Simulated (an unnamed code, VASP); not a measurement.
## ZrS in VASP and in the unnamed code

File INCAR:

```
PREC     = Accurate       # precision mode
ENCUT    = 600            # plane-wave cutoff, eV
EDIFF    = 1E-6           # SCF threshold, eV
ISMEAR   = 0              # smearing method
SIGMA    = 0.1            # smearing width, eV
LREAL    = False          # projectors in reciprocal space
LASPH    = True           # aspherical terms in the spheres
NELM     = 60             # most SCF steps
ALGO     = Normal         # electronic algorithm
ISIF     = 3              # what is computed and relaxed
LWAVE    = False          # write WAVECAR
LCHARG   = False          # write CHGCAR
GGA      = PS             # functional
IBRION   = 2              # ionic algorithm
NSW      = 100            # ionic steps
EDIFFG   = -0.005         # ionic threshold
```

File KPOINTS:

```
Automatic mesh
0
Gamma
  14 14 14
```

Contents of POSCAR:

```
ZrS
1.0
    0.0000000000      2.6250000000      2.6250000000
    2.6250000000      0.0000000000      2.6250000000
    2.6250000000      2.6250000000      0.0000000000
Zr S
1 1
Direct
    0.0000000000      0.0000000000      0.0000000000
    0.5000000000      0.5000000000      0.5000000000
```

Input for the unnamed code:

```yaml
crystal:
  lattice:
    - [0.0, 2.625, 2.625]
    - [2.625, 0.0, 2.625]
    - [2.625, 2.625, 0.0]
  atoms:
    - { symbol: Zr, position: [0.0, 0.0, 0.0] }
    - { symbol: S, position: [0.5, 0.5, 0.5] }
basis:
  ecutwfc: 420
kpoints:
  mp_grid: { grid: [14, 14, 14] }
hamiltonian:
  xc: pbesol
scf:
  occupations: { method: gaussian, width: 0.1 }
output:
  forces: true
  stress: true
  eigenvalues: true
relax:
  adjacent_minimum: "off"
  f_tol: 0.005
  max_steps: 80
  cell: { stress_tol: 0.05 }
```

Alike in both runs: task relaxation of cell and atoms; functional PBEsol; k mesh 14 × 14 × 14; occupations gaussian, width 0.1 eV; no spin polarisation.

|  | VASP | unnamed code |
| --- | --- | --- |
| version | VASP 6.6.1 | unnamed code |
| potentials or method | VASP PAW PBE potentials, release 64 (Zr_sv, S) | scalar-relativistic, plane waves, PAW |
| plane-wave cutoff (eV) | 600 | 420 |
| valence electrons in the cell | 18 | 18 |

```tsv
	VASP	unnamed code	unnamed code less VASP
gap on the k mesh at the Fermi level, each at its own relaxed structure (eV)	none	none	-
relaxed volume (Å³/atom)	17.27	17.23	-0.036
relaxed cell length with the largest relative difference (Å)	3.656	3.653	-0.0025
energy change over the relaxation (meV/atom)	-17	-18	-1.3
```

A gap of «none» marks a metal or a gap that the smearing closes.

Caveats: the bands computed are all filled at some k points, so no gap is given; the PAW data sets were made with another functional, which shifts forces and pressure a little (VASP).
